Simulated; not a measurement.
**TiS: an axial (c/a) deformation path**

The task here is to estimate one member of a computed series from the others.

Method: DFT PBE, scalar-relativistic, plane waves, PAW.

### The starting structure

The structure is hexagonal, space group P-6m2 (No. 187). Conventional cell: a = 3.267 Å, b = 3.267 Å, c = 3.217 Å, α = 90.00°, β = 90.00°, γ = 120.00°. Ti (site symmetry -6m2) is surrounded by 6 S at 2.48 Å. Around S (site symmetry -6m2) lie 6 Ti at 2.48 Å.

As a file:

```xyz
2
Lattice="3.2672 0.0000 0.0000 -1.6336 2.8295 0.0000 0.0000 0.0000 3.2171" Properties=species:S:1:pos:R:3 pbc="T T T"
Ti    1.6336    0.9432    0.0000
S     0.0000    0.0000    1.6085
```

The structure comes from the Materials Project (structure only).

Set-up of the first run:

input.yaml reads:

```yaml
crystal:
  lattice:
    - [3.2671707815, 0.0, 0.0]
    - [-1.6335853908, 2.8294528953, 0.0]
    - [0.0, 0.0, 3.21706211]
  atoms:
    - { symbol: Ti, position: [0.66666667, 0.33333333, 0.0], spin: 1.0 }
    - { symbol: S, position: [0.0, 0.0, 0.5] }
basis:
  ecutwfc: 420
kpoints:
  mp_grid: { grid: [6, 6, 6] }
hamiltonian:
  xc: pbe
scf:
  occupations: { method: gaussian, width: 0.1 }
  lower_state_search: "off"
output:
  forces: true
  stress: true
  eigenvalues: true
  populations: true
magnetization:
  spin_polarized: true
```

Steps of the session up to this table: Quick check of gap, pressure and forces; The reference: the undisturbed cell on the scan's mesh; Point ρ = 0.850; Point ρ = 1.200; Point ρ = 0.920; ρ = 1.100; Point ρ = 0.960; Point ρ = 1.050; ρ = 0.800; At ρ = 1.300.

One table of the session follows, with a row left open; its other results are not shown here.

| ρ | ΔE (meV/atom) | pressure (GPa) |
| --- | --- | --- |
| 0.800 | 353.7 | 8.7 |
| 0.850 | 180.8 | 5.7 |
| 0.920 | 45.8 | 2.5 |
| 0.960 | 10.9 | 1.2 |
| 1.000 | 0.0 | 0.2 |
| 1.050 | 14.3 | -0.8 |
| 1.100 | ? | ? |
| 1.200 | 205.0 | -2.1 |
| 1.300 | 427.1 | -1.7 |

Estimate the missing values for ρ = 1.100.

Worked estimate for «ΔE (meV/atom)». A straight line through the neighbours (1.050, 14.3) and (1.200, 205.0) gives 14.3 + (205.0 − 14.3) × (1.100 − 1.050) / (1.200 − 1.050) = 77.9; a parabola fitted to 4 rows on both sides gives 59.1.

The run gave: ΔE (meV/atom): 55.2; pressure (GPa): -1.5. In «ΔE (meV/atom)» the line misses by +22.7 and the parabola by +3.9.

To keep in mind: Warnings in the runs' records: seeded moment not kept.

Timing: 10 of the runs behind this (PBE single point; inputs of 2 atoms) took 4.6 to 6.6 s of wall time each (median 4.8 s), on one thread of Arm Neoverse V1 (where recorded). Some hosts were shared, and the program was a development build.
